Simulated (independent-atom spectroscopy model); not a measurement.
CaNiH₃: core-loss edges

Material: CaNiH₃, density 3.775 g/cm³ (from a cell in the Crystallography Open Database). Simulated for a thin specimen: atoms × partial cross section (first Born approximation, Dirac-Hartree-Slater continuum), single scattering, no white lines or giant resonances. Listed are K, p, d and f edges from 35 to 3200 eV; where a pair is split by more than 0.35 of the window only the lower edge is given, and overlap of windows is ignored.

Conditions: 100 keV beam, collection semi-angle 20 mrad, window 100 eV.

| edge (eV) | assignment | relative intensity | cross section (b) |
| --- | --- | --- | --- |
| 66 | Ni M2,3 | 100.0 | 41100 |
| 346 | Ca L2,3 | 42.9 | 17600 |
| 853 | Ni L2,3 | 5.5 | 2270 |

No peak is listed for H: its lines are not excited, lie outside the range or fall under the cut.
